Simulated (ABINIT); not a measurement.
# PIr2 (Fm-3m) in ABINIT: further runs

The runs below take PIr2 through equation of state, band structure, with revPBE, LDA.

Everything below comes from runs of ABINIT 10.8.3 (patched build). Logs are shortened: lines on timing, memory, paths and dates and some standing lists are left out, and cuts for length are marked. The log counts tension as positive stress, the text compression.

## Step 1: The crystal as given

Symmetry: Fm-3m, No. 225, cubic system. The conventional cell has a = 5.535 Å, b = 5.535 Å, c = 5.535 Å, α = 90.00°, β = 90.00°, γ = 90.00°. Around Ir (site symmetry -43m) lie 4 P at 2.40 Å. Around P (site symmetry m-3m) lie 8 Ir at 2.40 Å.

## Step 2: Equation of state, revPBE

File run.abi:

```
ndtset 7
getwfk -1
scalecart1 3*0.9795861087
scalecart2 3*0.9864848297
scalecart3 3*0.9932883884
scalecart4 3*1.0000000000
scalecart5 3*1.0066227096
scalecart6 3*1.0131594038
scalecart7 3*1.0196128224

pp_dirpath "./"
pseudos "Ir.GGA_PBE-JTH.xml, P.GGA_PBE-JTH.xml"

acell 3.9138360339 3.9138360339 3.9138360339 Angstrom
rprim
     0.0000000000     0.7071067812     0.7071067812
     0.7071067812     0.0000000000     0.7071067812
     0.7071067812     0.7071067812     0.0000000000
ntypat 2
znucl 77 15
natom 3
typat 1 1 2
xred
     0.7500000000     0.7500000000     0.7500000000
     0.2500000000     0.2500000000     0.2500000000
     0.0000000000     0.0000000000     0.0000000000

ecut 20.0
pawecutdg 40.0

kptopt 1
ngkpt 8 8 8
nshiftk 1
shiftk 0.0 0.0 0.0

ixc 14

nband 22
occopt 3
tsmear 0.00183747

nstep 100
tolvrs 1.0e-9

iomode 3
prtwf 1
prtden 0
prteig 0
prtebands 0
```

Potentials or basis: JTH PAW PBE v2.0.

Started as:

```bash
abinit run.abi > log 2>&1
```

run.abo:

```text
.Version 10.8.3 of ABINIT
 DATASET    1 : space group Fm -3 m (#225); Bravais cF (face-center cubic)
================================================================================
 Values of the parameters that define the memory need for DATASET  1.
     intxc =       0    ionmov =       0      iscf =      17    lmnmax =      18
     lnmax =       6     mgfft =      30  mpssoang =       3    mqgrid =    3001
     natom =       3  nloc_mem =       2    nspden =       1   nspinor =       1
    nsppol =       1      nsym =      48    n1xccc =       1    ntypat =       2
    occopt =       3   xclevel =       2
       mpw =        1174          nfft =       27000          nkpt =          29
 PAW method is used; the additional fine FFT grid is defined by:
   mgfftf=        45    nfftf =     91125
================================================================================
================================================================================
[... 71 lines left out ...]
 DATASET    7 : space group Fm -3 m (#225); Bravais cF (face-center cubic)
================================================================================
 Values of the parameters that define the memory need for DATASET  7.
     intxc =       0    ionmov =       0      iscf =      17    lmnmax =      18
     lnmax =       6     mgfft =      32  mpssoang =       3    mqgrid =    3001
     natom =       3  nloc_mem =       2    nspden =       1   nspinor =       1
    nsppol =       1      nsym =      48    n1xccc =       1    ntypat =       2
    occopt =       3   xclevel =       2
       mpw =        1314          nfft =       32768          nkpt =          29
 PAW method is used; the additional fine FFT grid is defined by:
   mgfftf=        45    nfftf =     91125
================================================================================
================================================================================

--------------------------------------------------------------------------------
------------- Echo of variables that govern the present computation ------------
--------------------------------------------------------------------------------
 -outvars: echo values of preprocessed input variables --------
            acell      7.3960782058E+00  7.3960782058E+00  7.3960782058E+00 Bohr
              amu      1.92220000E+02  3.09737620E+01
             ecut      2.00000000E+01 Hartree
           getwfk          -1
              ixc          14
           jdtset        1    2    3    4    5    6    7
         kptrlatt        8    0    0      0    8    0      0    0    8
          kptrlen1     5.79607638E+01
          kptrlen2     5.83689516E+01
          kptrlen3     5.87715088E+01
          kptrlen4     5.91686256E+01
          kptrlen5     5.95604823E+01
          kptrlen6     5.99472495E+01
          kptrlen7     6.03290894E+01
            natom           3
            nband          22
           ndtset           7
            ngfft1         30      30      30
            ngfft2         30      30      30
            ngfft3         30      30      30
            ngfft4         30      30      30
            ngfft5         30      30      30
            ngfft6         32      32      32
            ngfft7         32      32      32
          ngfftdg          45      45      45
             nkpt          29
            nstep         100
             nsym          48
           ntypat           2
           occopt           3
        pawecutdg      4.00000000E+01 Hartree
         pawxcdev           0
           prtden           0
        prtebands           0
           prteig           0
            rprim1     0.0000000000E+00  6.9267198023E-01  6.9267198023E-01
                       6.9267198023E-01  0.0000000000E+00  6.9267198023E-01
                       6.9267198023E-01  6.9267198023E-01  0.0000000000E+00
            rprim2     0.0000000000E+00  6.9755011263E-01  6.9755011263E-01
                       6.9755011263E-01  0.0000000000E+00  6.9755011263E-01
                       6.9755011263E-01  6.9755011263E-01  0.0000000000E+00
            rprim3     0.0000000000E+00  7.0236095512E-01  7.0236095512E-01
                       7.0236095512E-01  0.0000000000E+00  7.0236095512E-01
                       7.0236095512E-01  7.0236095512E-01  0.0000000000E+00
            rprim4     0.0000000000E+00  7.0710678120E-01  7.0710678120E-01
                       7.0710678120E-01  0.0000000000E+00  7.0710678120E-01
                       7.0710678120E-01  7.0710678120E-01  0.0000000000E+00
            rprim5     0.0000000000E+00  7.1178974407E-01  7.1178974407E-01
                       7.1178974407E-01  0.0000000000E+00  7.1178974407E-01
                       7.1178974407E-01  7.1178974407E-01  0.0000000000E+00
            rprim6     0.0000000000E+00  7.1641188486E-01  7.1641188486E-01
                       7.1641188486E-01  0.0000000000E+00  7.1641188486E-01
                       7.1641188486E-01  7.1641188486E-01  0.0000000000E+00
            rprim7     0.0000000000E+00  7.2097514092E-01  7.2097514092E-01
                       7.2097514092E-01  0.0000000000E+00  7.2097514092E-01
                       7.2097514092E-01  7.2097514092E-01  0.0000000000E+00
          spgroup         225
           tolvrs      1.00000000E-09
           tsmear      1.83747000E-03 Hartree
            typat      1  1  2
           useylm           1
           xangst1     4.0665068339E+00  4.0665068339E+00  4.0665068339E+00
                       1.3555022780E+00  1.3555022780E+00  1.3555022780E+00
                       0.0000000000E+00  0.0000000000E+00  0.0000000000E+00
           xangst2     4.0951451494E+00  4.0951451494E+00  4.0951451494E+00
                       1.3650483831E+00  1.3650483831E+00  1.3650483831E+00
                       0.0000000000E+00  0.0000000000E+00  0.0000000000E+00
           xangst3     4.1233884225E+00  4.1233884225E+00  4.1233884225E+00
                       1.3744628075E+00  1.3744628075E+00  1.3744628075E+00
                       0.0000000000E+00  0.0000000000E+00  0.0000000000E+00
           xangst4     4.1512500001E+00  4.1512500001E+00  4.1512500001E+00
                       1.3837500000E+00  1.3837500000E+00  1.3837500000E+00
                       0.0000000000E+00  0.0000000000E+00  0.0000000000E+00
           xangst5     4.1787425233E+00  4.1787425233E+00  4.1787425233E+00
                       1.3929141744E+00  1.3929141744E+00  1.3929141744E+00
                       0.0000000000E+00  0.0000000000E+00  0.0000000000E+00
           xangst6     4.2058779751E+00  4.2058779751E+00  4.2058779751E+00
                       1.4019593250E+00  1.4019593250E+00  1.4019593250E+00
[... 10 lines left out ...]
            xcart3     7.7920748292E+00  7.7920748292E+00  7.7920748292E+00
                       2.5973582764E+00  2.5973582764E+00  2.5973582764E+00
                       0.0000000000E+00  0.0000000000E+00  0.0000000000E+00
            xcart4     7.8447255804E+00  7.8447255804E+00  7.8447255804E+00
                       2.6149085268E+00  2.6149085268E+00  2.6149085268E+00
                       0.0000000000E+00  0.0000000000E+00  0.0000000000E+00
            xcart5     7.8966789198E+00  7.8966789198E+00  7.8966789198E+00
                       2.6322263066E+00  2.6322263066E+00  2.6322263066E+00
                       0.0000000000E+00  0.0000000000E+00  0.0000000000E+00
            xcart6     7.9479574920E+00  7.9479574920E+00  7.9479574920E+00
                       2.6493191640E+00  2.6493191640E+00  2.6493191640E+00
                       0.0000000000E+00  0.0000000000E+00  0.0000000000E+00
            xcart7     7.9985827900E+00  7.9985827900E+00  7.9985827900E+00
                       2.6661942633E+00  2.6661942633E+00  2.6661942633E+00
                       0.0000000000E+00  0.0000000000E+00  0.0000000000E+00
             xred      7.5000000000E-01  7.5000000000E-01  7.5000000000E-01
                       2.5000000000E-01  2.5000000000E-01  2.5000000000E-01
                       0.0000000000E+00  0.0000000000E+00  0.0000000000E+00
            znucl       77.00000   15.00000

================================================================================

 chkinp: Checking input parameters for consistency, jdtset=   1.

 chkinp: Checking input parameters for consistency, jdtset=   2.
[... 40 lines left out ...]
 getcut: wavevector=  0.0000  0.0000  0.0000  ngfft=  45  45  45
         ecut(hartree)=     40.000   => boxcut(ratio)=   2.13311

--- Pseudopotential description ------------------------------------------------
- pspini: atom type   1  psp file is ./Ir.GGA_PBE-JTH.xml
 Pseudopotential format is: paw10
 basis_size (lnmax)=  6 (lmn_size= 18), orbitals=   0   0   1   1   2   2
 Spheres core radius: rc_sph= 2.51065676
 Shapefunction is SIN type: shapef(r)=[sin(pi*r/rshp)/(pi*r/rshp)]**2
 Radius for shape functions =  2.20407242
 Compensation charge density is not taken into account in XC energy/potential

- pspini: atom type   2  psp file is ./P.GGA_PBE-JTH.xml
 Pseudopotential format is: paw10
 basis_size (lnmax)=  4 (lmn_size=  8), orbitals=   0   0   1   1
 Spheres core radius: rc_sph= 1.60765221
 Shapefunction is SIN type: shapef(r)=[sin(pi*r/rshp)/(pi*r/rshp)]**2
 Radius for shape functions =  1.60765221
 Compensation charge density is not taken into account in XC energy/potential

   2.46955974E+03                                ecore*ucvol(ha*bohr**3)
--------------------------------------------------------------------------------

[... 1320 lines left out ...]
-Cartesian components of stress tensor (GPa)         [Pressure= -5.8465E+00 GPa]
- sigma(1 1)=  5.84650488E+00  sigma(3 2)=  0.00000000E+00
- sigma(2 2)=  5.84650488E+00  sigma(3 1)=  0.00000000E+00
- sigma(3 3)=  5.84650488E+00  sigma(2 1)=  0.00000000E+00

== END DATASET(S) ==============================================================
================================================================================

 -outvars: echo values of variables after computation  --------
            acell      7.3960782058E+00  7.3960782058E+00  7.3960782058E+00 Bohr
           etotal1    -1.6061964177E+02
           etotal2    -1.6062538466E+02
           etotal3    -1.6062954558E+02
           etotal4    -1.6063229607E+02
           etotal5    -1.6063378178E+02
           etotal6    -1.6063414932E+02
           etotal7    -1.6063351818E+02
            fcart1     2.1899730936E-30 -1.9162264569E-30  1.0949865468E-30
                      -1.3002965243E-30  1.1634232060E-30 -1.1634232060E-30
                      -8.8967656928E-31  7.5280325093E-31  6.8436659175E-32
            fcart2     9.5141291675E-31  1.3591613096E-31 -1.2232451787E-30
                      -1.9028258335E-30  5.4366452386E-31  1.6309935716E-30
                       9.5141291675E-31 -6.7958065482E-31 -4.0774839289E-31
            fcart3     6.7492584668E-31  6.7492584668E-31  4.0495550801E-31
                      -1.3498516934E-31 -1.3498516934E-31 -4.0495550801E-31
                      -5.3994067734E-31 -5.3994067734E-31  5.8387436014E-47
            fcart4    -1.3407920131E-30  2.6815840261E-31  1.0726336105E-30
[... 52 lines left out ...]
           xangst3     4.1233884225E+00  4.1233884225E+00  4.1233884225E+00
                       1.3744628075E+00  1.3744628075E+00  1.3744628075E+00
                       0.0000000000E+00  0.0000000000E+00  0.0000000000E+00
           xangst4     4.1512500001E+00  4.1512500001E+00  4.1512500001E+00
                       1.3837500000E+00  1.3837500000E+00  1.3837500000E+00
                       0.0000000000E+00  0.0000000000E+00  0.0000000000E+00
           xangst5     4.1787425233E+00  4.1787425233E+00  4.1787425233E+00
                       1.3929141744E+00  1.3929141744E+00  1.3929141744E+00
                       0.0000000000E+00  0.0000000000E+00  0.0000000000E+00
           xangst6     4.2058779751E+00  4.2058779751E+00  4.2058779751E+00
                       1.4019593250E+00  1.4019593250E+00  1.4019593250E+00
                       0.0000000000E+00  0.0000000000E+00  0.0000000000E+00
           xangst7     4.2326677291E+00  4.2326677291E+00  4.2326677291E+00
                       1.4108892430E+00  1.4108892430E+00  1.4108892430E+00
                       0.0000000000E+00  0.0000000000E+00  0.0000000000E+00
             xred      7.5000000000E-01  7.5000000000E-01  7.5000000000E-01
                       2.5000000000E-01  2.5000000000E-01  2.5000000000E-01
                       0.0000000000E+00  0.0000000000E+00  0.0000000000E+00
 Calculation completed.
```

Run time: 3.1 min. Hardware: 1 thread of Arm Neoverse V1, shared host; peak memory 0.17 GiB.

What came out:

* Equilibrium volume: 14.65 Å³/atom
* Bulk modulus: 271 GPa
* Pressure derivative of the bulk modulus: 4.9

Energy against volume, from the lowest point:
| volume (Å³/atom) | energy (meV/atom) |
| --- | --- |
| 13.283 | 131.59 |
| 13.566 | 79.50 |
| 13.848 | 41.76 |
| 14.131 | 16.81 |
| 14.414 | 3.33 |
| 14.696 | 0.00 |
| 14.979 | 5.72 |

Caveat: pressures at fixed basis lie under the slope of the energies; the PAW data sets were made with another functional, which shifts forces and pressure a little. revPBE gives volumes clearly too large for solids.

## Step 3: Band structure, LDA

File run.abi:

```
# Datasets: ground state, then fixed potential
ndtset 2

# Pseudopotentials
pp_dirpath "./"
pseudos "Ir.hgh, P.hgh"

# Structure
acell 3.9138360339 3.9138360339 3.9138360339 Angstrom
rprim
     0.0000000000     0.7071067812     0.7071067812
     0.7071067812     0.0000000000     0.7071067812
     0.7071067812     0.7071067812     0.0000000000
ntypat 2
znucl 77 15
natom 3
typat 1 1 2
xred
     0.7500000000     0.7500000000     0.7500000000
     0.2500000000     0.2500000000     0.2500000000
     0.0000000000     0.0000000000     0.0000000000

# Plane-wave basis
ecut 653.073270 eV

# Exchange and correlation
ixc 7

# Bands and occupations
occopt 3
tsmear 0.05 eV

# SCF cycle
nstep 100

# Output
iomode 3
prtwf 0
prteig 0
prtebands 0
enunit 1
prtden1 1

# Dataset 1
kptopt1 1
ngkpt1 8 8 8
nshiftk1 1
shiftk1 0.0 0.0 0.0
nband1 16
tolvrs1 1.0e-10

# Dataset 2: bands along G-X-W-K-G-L-U-W-L-K
iscf2 -2
getden2 1
nband2 22
nbdbuf2 4
tolwfr2 1.0e-11
kptopt2 -9
ndivsm2 5
prteig2 1
prtvol2 -3
kptbounds2
     0.0000000000     0.0000000000     0.0000000000
     0.5000000000     0.0000000000     0.5000000000
     0.5000000000     0.2500000000     0.7500000000
     0.3750000000     0.3750000000     0.7500000000
     0.0000000000     0.0000000000     0.0000000000
     0.5000000000     0.5000000000     0.5000000000
     0.6250000000     0.2500000000     0.6250000000
     0.5000000000     0.2500000000     0.7500000000
     0.5000000000     0.5000000000     0.5000000000
     0.3750000000     0.3750000000     0.7500000000
```

Potentials or basis: HGH LDA.

Started as:

```bash
abinit run.abi > log 2>&1
```

Run time: 86 s. Hardware: 1 thread of Arm Neoverse V1, shared host; peak memory 0.11 GiB.

Results (log left out):

```yaml
Free_energy: -1288.3218 eV
Pressure: -0.2 GPa
Band_gap_on_the_k_mesh: none (metal or under the smearing width)
Valence_electrons_inside_the_program's_atomic_spheres: Ir 5.64; P 2.88
```

Levels at the corners of the path, in eV from the Fermi level:
```
point  band 8  band 9  band 10  band 11  band 12  band 13  band 14  band 15  band 16  band 17
    Γ   -0.61   -0.61     0.52     1.75     1.75     4.57     4.57     4.57     4.91     4.91
    X   -2.50   -2.50    -0.92    -0.92    -0.11     1.60     1.85     5.51     6.56     9.09
    W   -2.58   -2.58    -1.82    -1.43    -1.06     1.95     1.95     7.55     7.55     7.88
    K   -2.50   -2.22    -2.00    -1.32    -0.90     1.99     2.15     5.45     8.31     9.01
    Γ   -0.61   -0.61     0.52     1.75     1.75     4.57     4.57     4.57     4.91     4.91
    L   -2.85   -2.85    -2.58    -2.58    -2.54     3.78     4.54     4.54     8.27     8.27
    U   -2.50   -2.22    -2.00    -1.32    -0.90     1.99     2.15     5.45     8.31     9.01
    W   -2.58   -2.58    -1.82    -1.43    -1.06     1.95     1.95     7.55     7.55     7.88
    L   -2.85   -2.85    -2.58    -2.58    -2.54     3.78     4.54     4.54     8.27     8.27
    K   -2.50   -2.22    -2.00    -1.32    -0.90     1.99     2.15     5.45     8.31     9.01
```

Caveat: spin-orbit coupling is left out, which moves the levels of the heavy elements; HGH potentials are hard and often keep d shells in the core, so these values are rough.
